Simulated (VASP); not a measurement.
# CsH (P4/mmm) in VASP: notebook

The runs below take CsH through single point, with PBE.

Everything below comes from runs of VASP 6.6.1. Logs are shortened: lines on timing, memory, paths and dates and some standing lists are left out, and cuts for length are marked.

**1. Starting point**

It takes space group P4/mmm (No. 123, tetragonal). Conventional cell: a = 3.680 Å, b = 3.680 Å, c = 3.846 Å, α = 90.00°, β = 90.00°, γ = 90.00°. Cs (site symmetry 4/mmm) is surrounded by 8 H at 3.24 Å and 4 Cs at 3.68 Å. Around H (site symmetry 4/mmm) lie 8 Cs at 3.24 Å and 4 H at 3.68 Å.

The cell comes from a database or a generator and needn't be the stable form of this composition.

**2. Single point, PBE**

INCAR

```
PREC = Accurate
ENCUT = 520
EDIFF = 1E-6
ISMEAR = 0
SIGMA = 0.02
LREAL = False
LASPH = True
NELM = 100
ALGO = Normal
ISIF = 2
LWAVE = False
LCHARG = False
GGA = PE
NBANDS = 12
```

KPOINTS

```
regular mesh
0
Gamma
  6 6 6
```

POSCAR

```
CsH
1.0
    3.6803296823      0.0000000000      0.0000000000
    0.0000000000      3.6803296823      0.0000000000
    0.0000000000      0.0000000000      3.8457185098
Cs H
1 1
Direct
    0.0000000000      0.0000000000      0.0000000000
    0.5000000000      0.5000000000      0.5000000000
```

Potentials or basis: VASP PAW PBE potentials, release 64 (Cs_sv, H).

Command:

```console
> cat potpaw_PBE.64/Cs_sv/POTCAR potpaw_PBE.64/H/POTCAR > POTCAR
> mpirun -np 1 vasp_std > vasp.out
```

OUTCAR:

```text
PREC = Accurate
   ENCUT = 520
   EDIFF = 1E-6
   ISMEAR = 0
   LREAL = False
   LASPH = True
   NELM = 100
   ISIF = 2
   GGA = PE

 ion  position               nearest neighbor table
   1  0.000  0.000  0.000-
   2  0.500  0.500  0.500-

  LATTYP: Found a simple tetragonal cell.
 ALAT       =     3.6803296823
 C/A-ratio  =     1.0449385902

  Lattice vectors:

 A1 = (   3.6803296823,   0.0000000000,   0.0000000000)
 A2 = (   0.0000000000,   3.6803296823,   0.0000000000)
 A3 = (   0.0000000000,   0.0000000000,   3.8457185098)

Analysis of symmetry for initial positions (statically):
=====================================================================
 Subroutine PRICEL returns:
 Original cell was already a primitive cell.

 Routine SETGRP: Setting up the symmetry group for a
 simple tetragonal supercell.

 Subroutine GETGRP returns: Found 16 space group operations
 (whereof 16 operations were pure point group operations)
 out of a pool of 16 trial point group operations.

The static configuration has the point symmetry D_4h.

Analysis of symmetry for dynamics (positions and initial velocities):
=====================================================================
 Subroutine PRICEL returns:
 Original cell was already a primitive cell.

 Routine SETGRP: Setting up the symmetry group for a
 simple tetragonal supercell.

 Subroutine GETGRP returns: Found 16 space group operations
 (whereof 16 operations were pure point group operations)
 out of a pool of 16 trial point group operations.

The dynamic configuration has the point symmetry D_4h.

 Subroutine INISYM returns: Found 16 space group operations
 (whereof 16 operations are pure point group operations),
 and found     1 'primitive' translations

----------------------------------------------------------------------------------------

                                     Primitive cell

  volume of cell :      52.0896

  direct lattice vectors                    reciprocal lattice vectors
     3.680329682  0.000000000  0.000000000     0.271714788  0.000000000  0.000000000
     0.000000000  3.680329682  0.000000000     0.000000000  0.271714788  0.000000000
     0.000000000  0.000000000  3.845718510     0.000000000  0.000000000  0.260029432

  length of vectors
     3.680329682  3.680329682  3.845718510     0.271714788  0.271714788  0.260029432

  position of ions in fractional coordinates (direct lattice)
     0.000000000  0.000000000  0.000000000
     0.500000000  0.500000000  0.500000000

  ion indices of the primitive-cell ions
   primitive index   ion index
                 1           1
                 2           2

----------------------------------------------------------------------------------------

 KPOINTS: regular mesh

Automatic generation of k-mesh.
 Grid dimensions read from file:
 generate k-points for:    6    6    6

 Generating k-lattice:

  Cartesian coordinates                     Fractional coordinates (reciprocal lattice)
     0.045285798  0.000000000  0.000000000     0.166666667  0.000000000  0.000000000
     0.000000000  0.045285798  0.000000000     0.000000000  0.166666667  0.000000000
     0.000000000  0.000000000  0.043338239     0.000000000  0.000000000  0.166666667

  Length of vectors
     0.045285798  0.045285798  0.043338239

  Shift w.r.t. Gamma in fractional coordinates (k-lattice)
     0.000000000  0.000000000  0.000000000

 Subroutine IBZKPT returns following result:
 ===========================================

 Found     40 irreducible k-points:

 Following reciprocal coordinates:
            Coordinates               Weight
  0.000000  0.000000  0.000000      1.000000
  0.166667  0.000000  0.000000      4.000000
  0.333333  0.000000  0.000000      4.000000
  0.500000  0.000000  0.000000      2.000000
  0.166667  0.166667  0.000000      4.000000
  0.333333  0.166667  0.000000      8.000000
[... 16 lines left out ...]
  0.333333  0.000000  0.333333      8.000000
  0.500000  0.000000  0.333333      4.000000
 [... further k-points ...]
   k-points           NKPTS =     40   k-points in BZ     NKDIM =     40   number of bands    NBANDS=     12
   number of dos      NEDOS =    301   number of ions     NIONS =      2
   total plane-waves  NPLWV =  23520
   dimension x,y,z NGX =    28 NGY =   28 NGZ =   30
   dimension x,y,z NGXF=    56 NGYF=   56 NGZF=   60
   ions per type =               1   1
   NGX,Y,Z   is equivalent  to a cutoff of  12.65, 12.65, 12.97 a.u.
   NGXF,Y,Z  is equivalent  to a cutoff of  25.30, 25.30, 25.94 a.u.
 SYSTEM =  unknown system
   PREC   = accura    normal or accurate (medium, high low for compatibility)
   ISTART =      0    job   : 0-new  1-cont  2-samecut
   ICHARG =      2    charge: 1-file 2-atom 10-const
   ISPIN  =      1    spin polarized calculation?
   LNONCOLLINEAR =      F non collinear calculations
   LSORBIT =      F    spin-orbit coupling
   LASPH  =      T    aspherical Exc in radial PAW
   ENCUT  =  520.0 eV  38.22 Ry    6.18 a.u.   6.84  6.84  7.15*2*pi/ulx,y,z
   NELM   =    100;   NELMIN=  2; NELMDL= -5     # of ELM steps
   EDIFF  = 0.1E-05   stopping-criterion for ELM
   LREAL  =      F    real-space projection
   EDIFFG = 0.1E-04   stopping-criterion for IOM
   NSW    =      0    number of steps for IOM
   IBRION =     -1    ionic relax: 0-MD 1-quasi-New 2-CG
   NFREE  =      0    steps in history (QN), initial steepest desc. (CG)
   ISIF   =      2    stress and relaxation
   ISYM   =      2    0-nonsym 1-usesym 2-fastsym
   POTIM  = 0.5000    time-step for ionic-motion
   TEBEG  =    0.0;   TEEND  =   0.0 temperature during run
   PSTRESS=    0.0 pullay stress
   NELECT =      10.0000    total number of electrons
   NUPDOWN=      -1.0000    fix difference up-down
   EMIN   =  10.00;   EMAX   =-10.00  energy-range for DOS
   EFERMI =   0.00;   METHOD = LEGACY
   ISMEAR =     0;   SIGMA  =   0.02  broadening in eV -4-tet -1-fermi 0-gaus
   EFERMI_NEDOS =   21; number of points for ismear=-14 and -15
   IALGO  =     38    algorithm
   IMIX   =      4    mixing-type and parameters
     AMIX     =   0.40;   BMIX     =  1.00
     AMIX_MAG =   1.60;   BMIX_MAG =  1.00
  volume/ion in A,a.u.               =      26.04       175.76
  Fermi-wavevector in a.u.,A,eV,Ry     =   0.944404  1.784665 12.135023  0.891899
  Thomas-Fermi vector in A             =   2.072205
   LORBIT       =      0    0 simple, 1 ext, 2 COOP (PROOUT), +10 PAW based schemes
   GGA     = PE    functional components
   LHFCALC =     F    Hartree Fock is set to
   AEXX    =    0.0000 exact exchange contribution
   IVDW    =     0    specifies the selected vdW correction
   LEPSILON=     F    determine dielectric tensor
   LRPA    =     F    only Hartree local field effects (RPA)
 non-spin polarized calculation
 Gauss-broadening in eV      SIGMA  =   0.02
  energy-cutoff  :      520.00
  volume of cell :       52.09
 maximum number of plane-waves:      1430
 NGX is ok and might be reduce to    28
   NGX = 13   NGY = 13   NGZ = 15

 number of electron      10.0000000 magnetization

 number of electron       9.9999999 magnetization

 Free energy of the ion-electron system (eV)
  ---------------------------------------------------
  ext. energy  EPLUGINS =         0.00000000
  ---------------------------------------------------
  free energy    TOTEN  =        -4.41407112 eV

  energy without entropy =       -4.41407112  energy(sigma->0) =       -4.41407112

 E-fermi :   1.0511     XC(G=0):  -8.2139

 val. band max:        0.9584834841   @ k =   0.5000   0.5000   0.5000
 cond. band min:       3.4236168359   @ k =   0.5000   0.5000   0.5000
 fundamental gap:      2.4651333518
 Fermi energy:         1.0511158610

 k-point     1 :       0.0000    0.0000    0.0000
  band No.  band energies     occupation
      1     -20.8542      2.00000
      2      -6.9341      2.00000
      3      -6.7152      2.00000
      4      -6.7152      2.00000
      5      -1.0686      2.00000
      6       4.2770      0.00000
      7       4.3156      0.00000
      8       8.6481      0.00000
      9      10.6456      0.00000
     10      10.6456      0.00000
     11      11.0457      0.00000
     12      11.3620      0.00000

 k-point     2 :       0.1667    0.0000    0.0000
  band No.  band energies     occupation
      1     -20.8003      2.00000
      2      -7.2927      2.00000
      3      -6.8818      2.00000
      4      -6.6658      2.00000
      5      -0.6298      2.00000
      6       4.4740      0.00000
      7       4.9283      0.00000
      8       8.0491      0.00000
      9       8.8391      0.00000
     10       9.3899      0.00000
     11      10.7649      0.00000
     12      12.5383      0.00000

 k-point     3 :       0.3333    0.0000    0.0000
  band No.  band energies     occupation
      1     -20.6887      2.00000
      2      -8.2306      2.00000
      3      -6.7736      2.00000
      4      -6.5640      2.00000
      5       0.2315      2.00000
      6       4.5449      0.00000
      7       4.9216      0.00000
      8       7.3114      0.00000
      9       7.8964      0.00000
     10       9.5792      0.00000
     11      11.0289      0.00000
     12      11.6430      0.00000
[... 286 lines left out ...]
 k-point    23 :       0.3333    0.0000    0.3333
  band No.  band energies     occupation
      1     -20.5852      2.00000
      2      -8.0295      2.00000
      3      -7.8100      2.00000
      4      -6.4682      2.00000
      5       0.0310      2.00000
      6       4.7764      0.00000
      7       7.0142      0.00000
      8       7.4613      0.00000
      9       8.3462      0.00000
     10       8.8358      0.00000
     11       9.1246      0.00000
     12      11.1680      0.00000

 k-point    24 :       0.5000    0.0000    0.3333
  band No.  band energies     occupation
      1     -20.5292      2.00000
      2      -8.4061      2.00000
      3      -7.7161      2.00000
      4      -6.4187      2.00000
      5      -0.1412      2.00000
      6       5.1123      0.00000
      7       6.9115      0.00000
      8       7.4220      0.00000
      9       7.9274      0.00000
     10       9.0163      0.00000
     11       9.4826      0.00000
     12      11.8115      0.00000

 [... further k-points ...]

------------------------ aborting loop because EDIFF is reached ----------------------------------------

  FORCE on cell =-STRESS in cart. coord.  units (eV):
  Direction    XX          YY          ZZ          XY          YZ          ZX
  --------------------------------------------------------------------------------------
  -------------------------------------------------------------------------------------
  Total        0.7096491      0.7096491      0.0258380      0.0000000      0.0000000      0.0000000
  in kB       21.8274652     21.8274652      0.7947276      0.0000000      0.0000000      0.0000000
  external PRESSURE =      14.8165526 kB  Pullay stress =       0.0000000 kB

 VOLUME and BASIS-vectors are now :
 -----------------------------------------------------------------------------
  energy-cutoff  :      520.00
  volume of cell :       52.09
      direct lattice vectors                 reciprocal lattice vectors
     3.680329682  0.000000000  0.000000000     0.271714788  0.000000000  0.000000000
     0.000000000  3.680329682  0.000000000     0.000000000  0.271714788  0.000000000
     0.000000000  0.000000000  3.845718510     0.000000000  0.000000000  0.260029432

 POSITION                                       TOTAL-FORCE (eV/Angst)
 -----------------------------------------------------------------------------------
      0.00000      0.00000      0.00000         0.000000      0.000000      0.000000
      1.84016      1.84016      1.92286         0.000000      0.000000      0.000000
 -----------------------------------------------------------------------------------
    total drift:                                0.000000      0.000000     -0.000000

  FREE ENERGIE OF THE ION-ELECTRON SYSTEM (eV)
  ---------------------------------------------------
  free  energy   TOTEN  =        -4.4140711226 eV

  energy  without entropy=       -4.4140711226  energy(sigma->0) =       -4.41407112
```

It took 16 s on 1 thread of Intel Xeon Platinum 8375C at 2.90GHz (Ice Lake), shared host; peak memory 0.16 GiB.

What came out:

| Property | Result |
| --- | --- |
| Free energy | -4.4141 eV |
| Pressure | 1.5 GPa |
| Band gap on the k mesh | 2.47 eV, direct |

Caveat: spin-orbit coupling is left out, which moves the levels of the heavy elements.

**3. Single point, PBE**

This run uses another cell than the first one, of 27.84 Å³/atom, 1.069 times its volume.

INCAR

```
SYSTEM = CsH
PREC = Accurate
ENCUT = 520
EDIFF = 1E-6
ISMEAR = 0
SIGMA = 0.1
LREAL = .FALSE.
LASPH = .TRUE.
NELM = 60
ALGO = Fast
ISIF = 2
LWAVE = .FALSE.
LCHARG = .TRUE.
GGA = PE
LELF = .TRUE.
LVHAR = .TRUE.
NBANDS = 12
```

KPOINTS

```
regular mesh
0
G
  6 6 6
  0 0 0
```

POSCAR

```
CsH
1.0
    3.8184085400      0.0000000000      0.0000000000
    0.0000000000      3.8184085400      0.0000000000
    0.0000000000      0.0000000000      3.8184085400
Cs H
1 1
Direct
    0.0000000000      0.0000000000      0.0000000000
    0.5000000000      0.5000000000      0.5000000000
```

Potentials or basis: VASP PAW PBE potentials, release 64 (Cs_sv, H).

Command:

```console
> cat potpaw_PBE.64/Cs_sv/POTCAR potpaw_PBE.64/H/POTCAR > POTCAR
> mpirun -np 1 vasp_std > vasp.out
```

OUTCAR:

```text
SYSTEM = CsH
   PREC = Accurate
   ENCUT = 520
   EDIFF = 1E-6
   ISMEAR = 0
   LREAL = .FALSE.
   LASPH = .TRUE.
   NELM = 60
   ISIF = 2
   GGA = PE

 ion  position               nearest neighbor table
   1  0.000  0.000  0.000-
   2  0.500  0.500  0.500-

  LATTYP: Found a simple cubic cell.
 ALAT       =     3.8184085400

  Lattice vectors:

 A1 = (   3.8184085400,   0.0000000000,   0.0000000000)
 A2 = (   0.0000000000,   3.8184085400,   0.0000000000)
 A3 = (   0.0000000000,   0.0000000000,   3.8184085400)

Analysis of symmetry for initial positions (statically):
=====================================================================
 Subroutine PRICEL returns:
 Original cell was already a primitive cell.

 Routine SETGRP: Setting up the symmetry group for a
 simple cubic supercell.

 Subroutine GETGRP returns: Found 48 space group operations
 (whereof 48 operations were pure point group operations)
 out of a pool of 48 trial point group operations.

The static configuration has the point symmetry O_h .

Analysis of symmetry for dynamics (positions and initial velocities):
=====================================================================
 Subroutine PRICEL returns:
 Original cell was already a primitive cell.

 Routine SETGRP: Setting up the symmetry group for a
 simple cubic supercell.

 Subroutine GETGRP returns: Found 48 space group operations
 (whereof 48 operations were pure point group operations)
 out of a pool of 48 trial point group operations.

The dynamic configuration has the point symmetry O_h .

 Subroutine INISYM returns: Found 48 space group operations
 (whereof 48 operations are pure point group operations),
 and found     1 'primitive' translations

----------------------------------------------------------------------------------------

                                     Primitive cell
[... 113 lines left out ...]
   AEXX    =    0.0000 exact exchange contribution
   IVDW    =     0    specifies the selected vdW correction
   LEPSILON=     F    determine dielectric tensor
   LRPA    =     F    only Hartree local field effects (RPA)
 non-spin polarized calculation
 RMM-DIIS sequential band-by-band and
 Gauss-broadening in eV      SIGMA  =   0.10
  energy-cutoff  :      520.00
  volume of cell :       55.67
 maximum number of plane-waves:      1518
   NGX = 15   NGY = 15   NGZ = 15

 number of electron      10.0000000 magnetization

 Free energy of the ion-electron system (eV)
  ---------------------------------------------------
  ext. energy  EPLUGINS =         0.00000000
  ---------------------------------------------------
  free energy    TOTEN  =        -4.44509388 eV

  energy without entropy =       -4.44509388  energy(sigma->0) =       -4.44509388

 E-fermi :   1.1139     XC(G=0):  -7.9419

 val. band max:        0.7071490237   @ k =   0.5000   0.5000   0.5000
 cond. band min:       3.3419588966   @ k =   0.5000   0.0000   0.0000
 fundamental gap:      2.6348098729
 Fermi energy:         1.1138525951

 k-point     1 :       0.0000    0.0000    0.0000
  band No.  band energies     occupation
      1     -21.1331      2.00000
      2      -7.2116      2.00000
      3      -7.2116      2.00000
      4      -7.2116      2.00000
      5      -1.2737      2.00000
      6       4.0518      0.00000
      7       4.0518      0.00000
      8       7.8476      0.00000
      9      10.0907      0.00000
     10      10.0911      0.00000
     11      10.1055      0.00000
     12      11.1145      0.00000
[... 271 lines left out ...]
 k-point    20 :       0.5000    0.5000    0.5000
  band No.  band energies     occupation
      1     -20.6888      2.00000
      2      -8.1806      2.00000
      3      -8.1806      2.00000
      4      -8.1806      2.00000
      5       0.7071      2.00000
      6       3.4277      0.00000
      7       3.4277      0.00000
      8       3.4277      0.00000
      9      12.3834      0.00000
     10      12.3834      0.00000
     11      12.3839      0.00000
     12      12.3982      0.00000

------------------------ aborting loop because EDIFF is reached ----------------------------------------

  FORCE on cell =-STRESS in cart. coord.  units (eV):
  Direction    XX          YY          ZZ          XY          YZ          ZX
  --------------------------------------------------------------------------------------
  -------------------------------------------------------------------------------------
  Total        0.1442762      0.1442762      0.1442762     -0.0000000      0.0000000     -0.0000000
  in kB        4.1520072      4.1520072      4.1520072     -0.0000000      0.0000000     -0.0000000
  external PRESSURE =       4.1520072 kB  Pullay stress =       0.0000000 kB

 VOLUME and BASIS-vectors are now :
 -----------------------------------------------------------------------------
  energy-cutoff  :      520.00
  volume of cell :       55.67
      direct lattice vectors                 reciprocal lattice vectors
     3.818408540  0.000000000  0.000000000     0.261889211  0.000000000  0.000000000
     0.000000000  3.818408540  0.000000000     0.000000000  0.261889211  0.000000000
     0.000000000  0.000000000  3.818408540     0.000000000  0.000000000  0.261889211

 POSITION                                       TOTAL-FORCE (eV/Angst)
 -----------------------------------------------------------------------------------
      0.00000      0.00000      0.00000         0.000000      0.000000      0.000000
      1.90920      1.90920      1.90920         0.000000      0.000000      0.000000
 -----------------------------------------------------------------------------------
    total drift:                                0.000000      0.000000      0.000000

  FREE ENERGIE OF THE ION-ELECTRON SYSTEM (eV)
  ---------------------------------------------------
  free  energy   TOTEN  =        -4.4450938766 eV

  energy  without entropy=       -4.4450938766  energy(sigma->0) =       -4.44509388
```

stdout:

```text
POSCAR found type information on POSCAR CsH
 POSCAR found :  2 types and       2 ions
 scaLAPACK will be used
 LDA part: xc-table for (Slater+PW92), standard interpolation
 POSCAR, INCAR and KPOINTS ok, starting setup
 FFT: planning ... GRIDC
 FFT: planning ... GRID_SOFT
 FFT: planning ... GRID
 WAVECAR not read
 entering main loop
```

Run time: 6.4 s. Hardware: 1 thread of AMD EPYC 9R45 (Zen 5), shared host; peak memory 0.12 GiB.

What came out:

| Property | Result |
| --- | --- |
| Free energy | -4.4451 eV |
| Pressure | 0.4 GPa |
| Band gap on the k mesh | 2.63 eV, indirect (least direct gap 2.72 eV) |

Levels at points of the mesh, in eV from the valence-band top:
```csv
k point,band 2,band 3,band 4,band 5,band 6,band 7,band 8,band 9
"(0.00, 0.00, 0.00)",-7.92,-7.92,-7.92,-1.98,3.34,3.34,7.14,9.38
"(0.50, 0.00, 0.00)",-9.42,-7.76,-7.76,-0.26,2.63,4.13,6.08,6.08
"(0.50, 0.50, 0.00)",-9.11,-9.11,-7.63,-1.25,4.42,6.29,6.83,6.83
"(0.50, 0.50, 0.50)",-8.89,-8.89,-8.89,0.00,2.72,2.72,2.72,11.68
```

Caveat: spin-orbit coupling is left out, which moves the levels of the heavy elements. A k mesh can miss the band edges.
